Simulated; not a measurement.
# GdS: how the settings move a single-point run

How sensitive is a single-point run of GdS to its settings? A reference run comes first, then one run with altered input.

Program: an electronic-structure code. Level of theory: reference: DFT, LDA+U, all-electron LAPW, scalar-relativistic. These are calculated values, not measurements.

1 further run of the same task is left out (it didn't finish).

## Step 1: The starting structure

It takes space group Fm-3m (No. 225, cubic). Conventional cell: a = 5.591 Å, b = 5.591 Å, c = 5.591 Å, α = 90.00°, β = 90.00°, γ = 90.00°. Around Gd (site symmetry m-3m) lie 6 S at 2.80 Å. S (site symmetry m-3m) has 6 Gd at 2.80 Å as nearest neighbours.

As a file:

```
CELL_PARAMETERS angstrom
0.00000 2.79560 2.79560
2.79560 0.00000 2.79560
2.79560 2.79560 0.00000
ATOMIC_POSITIONS crystal
Gd 0.00000 0.00000 0.00000
S 0.50000 0.50000 0.50000
```

## Step 2: Reference

The input, input.yaml:

```yaml
crystal:
  lattice:
    - [0.0, 2.7955983963, 2.7955983963]
    - [2.7955983963, 0.0, 2.7955983963]
    - [2.7955983963, 2.7955983963, 0.0]
  atoms:
    - { symbol: Gd, position: [0.0, 0.0, 0.0], spin: 7.0 }
    - { symbol: S, position: [0.5, 0.5, 0.5] }
magnetization:
  spin_polarized: true
kpoints:
  mp_grid: { grid: [12, 12, 12] }
scf:
  occupations: { method: fermi_dirac, width: 0.05 }
hamiltonian:
  xc: lda
  pseudopotentials: { kind: all_electron, lapw: { basis_error: 0.001 } }
  hubbard: { sites: [{ species: Gd, l: f, u_eff: 3 }] }
output:
  forces: true
  stress: true
  eigenvalues: true
  hubbard: { sites: [{ species: Gd, l: f }] }
  populations: true
```

The run is started by

```bash
$ dft run input.yaml --threads 1 --pin off --max-ram 3072MiB --backend cpu --events-out ev --progress --plain --runs-dir out
```

The main lines of its log:

```text
[...]
Basis set: ecut = 207.5384578969719 eV, 307 PW (Γ), exchange–correlation at level 2
[...]
Magnetic group: BNS 225.116 (UNI 1618), of the structure as read, at distance tolerance 3.5e-5 Å
k-points: 72 of 1728
[...]
SCF iter   1: F=—  HF=-317322.568980 eV  |F-HF|=—  |Δ(HF+E_count)|=         —  Δρ=1.43e-2 (↑1.13e-2 ↓1.43e-2)  dr2=5.71e-1  dr2_m=1.66e-3  M=7.096 μB ∫|m|=7.146 μB  β_m=0.30  ethr=1.19e-3  ⟨swp⟩=2.0  Hψ=29301  notcnv=0
[...]
preconditioner: auto → Kerker (q_TF=auto, 2.771 Å⁻¹)  [metal: Δε(μ)=0.015 eV  Ē_g=13.575 eV  σ=0.050 eV  W_gap=0.07  n_scr=14 (ndim 8)  ℏωp=26.3 eV  f_vac=0.000  D(μ)=0.86/eV (n_scr^D=0)]
[...]
SCF iter   2: F=—  HF=-317322.520746 eV  |F-HF|=—  |Δ(HF+E_count)|=   4.82e-2  Δρ=1.08e-2 (↑8.67e-3 ↓1.08e-2)  dr2=3.38e-1  dr2_m=8.06e-4  M=7.090 μB ∫|m|=7.146 μB  β_m=0.53  ethr=1.19e-3  ⟨swp⟩=2.0  Hψ=14996  notcnv=0
[...]
SCF iter   8: F=—  HF=-317322.524679 eV  |F-HF|=—  |Δ(HF+E_count)|=   1.66e-6  Δρ=1.39e-5 (↑1.36e-5 ↓1.39e-5)  dr2=5.17e-7  dr2_m=8.47e-10  M=7.030 μB ∫|m|=7.098 μB  β_m=0.95  ethr=1.49e-8  ⟨swp⟩=2.0  Hψ=13880  notcnv=0
SCF iter   9: F=-317322.524679 eV  HF=-317322.524679 eV  |F-HF|=6.64e-8  |Δ(HF+E_count)|=   3.65e-8  Δρ=6.40e-6 (↑5.37e-6 ↓6.40e-6)  dr2=9.28e-8  dr2_m=1.20e-9  M=7.030 μB ∫|m|=7.098 μB  ethr=1.08e-9  ⟨swp⟩=2.0  Hψ=13879  notcnv=0
[...]
SCF converged after 9 iterations
Magnetization: 7.0299 μB (27.5149 up, 20.4851 down)
[...]
Free energy (F): -317322.524679 eV
[...]
E sigma→0 (E₀):  -317322.521137 eV
[...]
Fermi energy:    15.394413 eV
[...]
  P = ⅓ Tr σ = -6.0327 GPa (-60.327 kbar)
[...]
```

Wall time 49 s (1 thread of Arm Neoverse V1, shared host); peak memory 0.58 GiB.

## Step 3: Changing settings: occupations.width 0.01

Edit input.yaml of step 2 so:

```diff
@@ -13,3 +13,3 @@
 scf:
-  occupations: { method: fermi_dirac, width: 0.05 }
+  occupations: { method: fermi_dirac, width: 0.01 }
 hamiltonian:
@@ -22,3 +22,2 @@
   eigenvalues: true
-  hubbard: { sites: [{ species: Gd, l: f }] }
   populations: true
```

The run is started by

```bash
$ dft run input.yaml --threads 1 --pin off --max-ram 3072MiB --backend cpu --events-out ev --progress --plain --runs-dir out
```

The log of the run:

```text
Gd: projections on atomic orbitals take those of the free atom 1s2 2s2 2p6 3s2 3p6 3d10 4s2 4p6 4d10 4f7 5s2 5p6 5d1 6s2, of charge +0.00 (hamiltonian.pseudopotentials.projection_atoms)
S: projections on atomic orbitals take those of the free atom 1s2 2s2 2p6 3s2 3p4, of charge +0.00 (hamiltonian.pseudopotentials.projection_atoms)
LAPW: plane waves up to 7.381 Å⁻¹, error target 1.0e-3 eV per atom; small_component_spin mean_spin; S in spheres of 1.200 Å, 14 of its electrons in bands, Dirac shells []; Gd in spheres of 1.596 Å, 34 of its electrons in bands, Dirac shells []
Engine: dft
Pseudopotentials: kind: all_electron
Pseudopotential: Gd, LAPW, valence charge 34, Koelling and Harmon's equation, gaussian nucleus
Pseudopotential: S, LAPW, valence charge 14, Koelling and Harmon's equation, gaussian nucleus
Functional definition: SPW92
  exchange = slater_x
  correlation = pw_c
Crystal: 2 atoms, lattice volume = 43.697 Å³
Basis set: ecut = 207.5384578969719 eV, 307 PW (Γ), exchange–correlation at level 2
Bands: 33, of which v1, the nominal top of the filled ones, is band 24 counted from 1 (23 counted from 0)
Symmetry: 48 space group operations
Space group: Fm-3m (ITA 225), of the structure as read, at distance tolerance 3.5e-5 Å
Magnetic group: BNS 225.116 (UNI 1618), of the structure as read, at distance tolerance 3.5e-5 Å
k-points: 72 of 1728
Non-local potential: Gd, projectors of the file, none
Non-local potential: S, projectors of the file, none
Initial density: superposition of atomic densities (chi_scale 0.1, normalization cell, long waves kept (reshape's long-wave potential 0.00 eV rms))
Starting moments: Σ|m| = 7 μB on 1 of 2 sites
Initial wavefunctions: plane waves of lowest kinetic energy (no species holds an atomic orbital)
Functional: x = slater, c = lda
iter 1 solved again at ethr=1.19e-3 eV; its pass at ethr=1.00e-1 eV (dr2=5.70e-1 eV) is discarded
SCF iter   1: F=—  HF=-317322.564899 eV  |F-HF|=—  |Δ(HF+E_count)|=         —  Δρ=1.42e-2 (↑1.13e-2 ↓1.42e-2)  dr2=5.70e-1  dr2_m=1.33e-3  M=7.069 μB ∫|m|=7.126 μB  β_m=0.30  ethr=1.19e-3  ⟨swp⟩=2.0  Hψ=29301  notcnv=0
Mixer restart at iter 1: flushing history
preconditioner: auto → Kerker (q_TF=auto, 2.771 Å⁻¹)  [metal: Δε(μ)=0.018 eV  Ē_g=13.584 eV  σ=0.010 eV  W_gap=0.41  n_scr=14 (ndim 8)  ℏωp=26.3 eV  f_vac=0.000  D(μ)=1.29/eV (n_scr^D=14)]
spin=Collinear: Kerker preconditioning applied to the charge; magnetization (m = ρ↑ − ρ↓) channel mixes plain (no charge-response kernel on spin).
SCF iter   2: F=—  HF=-317322.517469 eV  |F-HF|=—  |Δ(HF+E_count)|=   4.74e-2  Δρ=1.07e-2 (↑8.69e-3 ↓1.07e-2)  dr2=3.37e-1  dr2_m=6.42e-4  M=7.061 μB ∫|m|=7.125 μB  β_m=0.53  ethr=1.19e-3  ⟨swp⟩=2.0  Hψ=15120  notcnv=0
SCF iter   3: F=—  HF=-317322.511110 eV  |F-HF|=—  |Δ(HF+E_count)|=   6.36e-3  Δρ=4.08e-3 (↑3.76e-3 ↓4.08e-3)  dr2=5.48e-2  dr2_m=1.59e-5  M=7.058 μB ∫|m|=7.125 μB  β_m=0.71  ethr=7.03e-4  ⟨swp⟩=2.0  Hψ=14246  notcnv=0
SCF iter   4: F=—  HF=-317322.532439 eV  |F-HF|=—  |Δ(HF+E_count)|=         —  Δρ=2.23e-3 (↑2.23e-3 ↓2.09e-3)  dr2=1.79e-2  dr2_m=1.11e-5  M=7.051 μB ∫|m|=7.118 μB  β_m=0.61  ethr=1.14e-4  ⟨swp⟩=2.0  Hψ=15120  notcnv=0
the basis was enlarged: its passes take 125.9 KiB over the memory plan, 2 of 2 planned eigensolver slots
iter 5 solved again at ethr=8.06e-7 eV; its pass at ethr=3.73e-5 eV (dr2=3.87e-4 eV) is discarded
SCF iter   5: F=—  HF=-317322.521229 eV  |F-HF|=—  |Δ(HF+E_count)|=   1.12e-2  Δρ=6.14e-4 (↑6.14e-4 ↓5.78e-4)  dr2=3.86e-4  dr2_m=5.25e-5  M=7.034 μB ∫|m|=7.104 μB  β_m=0.80  ethr=8.06e-7  ⟨swp⟩=2.0  Hψ=24367  notcnv=0
SCF iter   6: F=—  HF=-317322.521551 eV  |F-HF|=—  |Δ(HF+E_count)|=   3.22e-4  Δρ=1.97e-4 (↑1.97e-4 ↓1.72e-4)  dr2=1.20e-4  dr2_m=2.33e-7  M=7.028 μB ∫|m|=7.097 μB  β_m=0.79  ethr=8.04e-7  ⟨swp⟩=2.0  Hψ=13843  notcnv=0
SCF iter   7: F=—  HF=-317322.521479 eV  |F-HF|=—  |Δ(HF+E_count)|=   7.19e-5  Δρ=6.05e-5 (↑6.05e-5 ↓5.90e-5)  dr2=7.23e-6  dr2_m=5.03e-8  M=7.027 μB ∫|m|=7.096 μB  β_m=0.89  ethr=2.51e-7  ⟨swp⟩=2.0  Hψ=13839  notcnv=0
SCF iter   8: F=—  HF=-317322.521480 eV  |F-HF|=—  |Δ(HF+E_count)|=   1.55e-6  Δρ=1.98e-5 (↑1.98e-5 ↓1.97e-5)  dr2=1.08e-6  dr2_m=2.82e-10  M=7.026 μB ∫|m|=7.096 μB  β_m=0.95  ethr=1.51e-8  ⟨swp⟩=2.0  Hψ=13841  notcnv=0
SCF iter   9: F=—  HF=-317322.521480 eV  |F-HF|=—  |Δ(HF+E_count)|=   8.27e-9  Δρ=6.67e-6 (↑6.36e-6 ↓6.67e-6)  dr2=1.22e-7  dr2_m=9.90e-10  M=7.026 μB ∫|m|=7.096 μB  β_m=0.97  ethr=2.25e-9  ⟨swp⟩=2.0  Hψ=13840  notcnv=0
SCF iter  10: F=-317322.521480 eV  HF=-317322.521480 eV  |F-HF|=1.05e-8  |Δ(HF+E_count)|=  9.90e-10  Δρ=2.08e-6 (↑2.08e-6 ↓2.02e-6)  dr2=9.00e-9  dr2_m=1.23e-10  M=7.026 μB ∫|m|=7.096 μB  ethr=2.55e-10  ⟨swp⟩=2.0  Hψ=13840  notcnv=0
SCF 1 converged in 10 iterations: F = -317322.521480 eV  dr2 = 9.00e-9
SCF converged after 10 iterations
Magnetization: 7.0263 μB (27.5132 up, 20.4868 down)
Absolute magnetization: 7.0957 μB (∫|ρ↑−ρ↓|)
Spin contamination: 0.0151 ħ² per cell (⟨S²⟩ above its minimum at these occupations)
Per-site moments (μB) at R_I (Å): [(7.020396540212463, 1.5955720893522822), (-0.034032761528012045, 1.2000262652900555)]
Free energy (F): -317322.521480 eV
Harris-Foulkes:  -317322.521480 eV  (|F-HF|=1.05e-8)
Internal energy: -317322.521170 eV  (E = F + TS)
E sigma→0 (E₀):  -317322.521325 eV
Entropy (-TS):   -0.000310 eV (-0.155 meV/atom)
Fermi energy:    15.426789 eV
--- Per-component energies (eV) ---
  E_band       = -3936.218838
  E_kinetic    = 343932.863095
  E_xc         = -7264.557888
  E_hubbard    = 0.146223  (on-site DFT+U / exact-exchange correction)
  E_vhub       = -10.338372  (the Hubbard potential's part of the band-sum identity)
  E_electrostatic = -653990.972600  (all electrons and nuclei)
  E_smearing   = -0.000310  (= −TS)
  E_closure    = 0.000000  (closes the sum)
  E_atoms      = -317299.270352  (free atoms, spherical and without spin; not in F)
  Σ components = -317322.521480   (vs F -317322.521480, Δ=0.00e0)
  Basis errors (estimates in eV, not in F): energy 3.6e-4 per atom: plane waves 3.2e-4 (1.8e-4 summed), levels above the bands 2.6e-276, relativity 1.0e-7, radial functions 4.2e-5, core shells 1.2e-7; eigenvalues (radial functions only) 2.7e-6; not estimated: angular momenta, meshes, grids; target (lapw.basis_error) 1.0e-3; muffin-tin radii S 1.200 Å, Gd 1.596 Å
--- Forces (eV/Å), atoms counted from 1 ---
  atom   1  Gd    -0.00000000     0.00000000     0.00000000
  atom   2  S      0.00000000     0.00000000    -0.00000000
  max |Σ_I F_I| component: 2.03e-30 eV/Å
--- Stress (GPa, compression-positive) ---
       -6.062084       0.000000      -0.000000
        0.000000      -6.062084       0.000000
       -0.000000       0.000000      -6.062084
  P = ⅓ Tr σ = -6.0621 GPa (-60.621 kbar)
--- Band table (eV; the first three rows and the last of 144) ---
  k-point 0 ↑: bands = ["-256.6336", "-256.6336", "-256.6336", "-190.4025", "-136.0950", "-136.0950", "-136.0950", "-128.5759", "-128.5759", "-128.5759", "-128.5728", "-128.5728", "-30.4539", "-7.7781", "-7.7781", "-7.7781", "0.6337", "8.2898", "8.2898", "8.2898", "8.4234", "8.5061", "8.5061", "8.5061", "12.4465", "12.4465", "12.4465", "15.0450", "15.0450", "15.0450", "15.8963", "15.8963", "16.3057"]
  k-point 1 ↑: bands = ["-256.6336", "-256.6336", "-256.6336", "-190.4025", "-136.0950", "-136.0949", "-136.0949", "-128.5759", "-128.5759", "-128.5759", "-128.5728", "-128.5728", "-30.4525", "-7.8103", "-7.7805", "-7.7805", "0.7119", "8.2859", "8.2977", "8.2977", "8.4266", "8.5010", "8.5010", "8.5063", "12.0090", "12.1871", "12.1871", "15.1661", "15.1959", "15.1959", "16.2643", "16.2643", "16.7135"]
  k-point 2 ↑: bands = ["-256.6336", "-256.6336", "-256.6336", "-190.4025", "-136.0949", "-136.0949", "-136.0949", "-128.5759", "-128.5759", "-128.5759", "-128.5728", "-128.5728", "-30.4486", "-7.8963", "-7.7869", "-7.7869", "0.9283", "8.2769", "8.3210", "8.3210", "8.4356", "8.4876", "8.4876", "8.5069", "11.1213", "11.6441", "11.6441", "15.3725", "15.5876", "15.5876", "17.1787", "17.1787", "17.6836"]
  k-point 71 ↓: bands = ["-250.7864", "-250.7864", "-250.7864", "-190.4134", "-136.1081", "-136.1081", "-136.1081", "-122.8506", "-122.8506", "-122.8459", "-122.8459", "-122.8459", "-27.4902", "-5.9010", "-5.9010", "-5.8251", "1.5435", "10.1888", "10.7817", "10.7817", "15.8240", "15.8240", "16.3768", "16.3768", "16.3897", "16.4660", "16.4954", "17.2705", "17.2705", "18.7647", "19.5365", "20.2141", "23.5906"]
Occupation matrices written to <dir>
--- Löwdin populations: 2 sites ---
  site symbol       q [e]    m [muB]
     0     Gd     63.7599     7.0734
     1      S     16.1690    -0.0427
  spilling = 0.000889 (of n_electrons = 80.000000)
```

Wall time 56 s (1 thread of Arm Neoverse V1, shared host); peak memory 0.58 GiB.

Changing the smearing leaves the energy as it was (-0.1 meV/atom). Cost: 10 SCF cycles against 9.

## Step 4: Comparison

| run | ending | energy change | pressure (GPa) | abs. moment (μB) | force (eV/Å) | cycles | time |
| --- | --- | --- | --- | --- | --- | --- | --- |
| reference | converged | 0 | -6.0 | 7.10 | 0.00 | 9 | 49 s |
| 1: occupations.width 0.01 | converged | -0.1 meV/atom (σ→0) | -6.1 | 7.10 | 0.00 | 10 | 56 s |

Times don't compare one to one where runs were asked for different outputs or read a saved state (see the inputs); cycles may leave out searches for a lower state.

Residual by cycle in the longest SCF loop of each run; runs are numbered as in the table. The quantity is the density residual dr2, in eV.

```
cycle  reference   run 1
    1      0.571    0.57
    2      0.338   0.337
    3     0.0543  0.0548
    4     0.0188  0.0179
    5     4.8e-4  3.9e-4
    6     7.8e-5  1.2e-4
    7     7.2e-6  7.2e-6
    8     5.2e-7  1.1e-6
    9     9.3e-8  1.2e-7
   10          -  9.0e-9
```

What this shows: Changing the smearing hardly moves the energy: -0.1 meV/atom. Cost: 10 SCF cycles against 9.
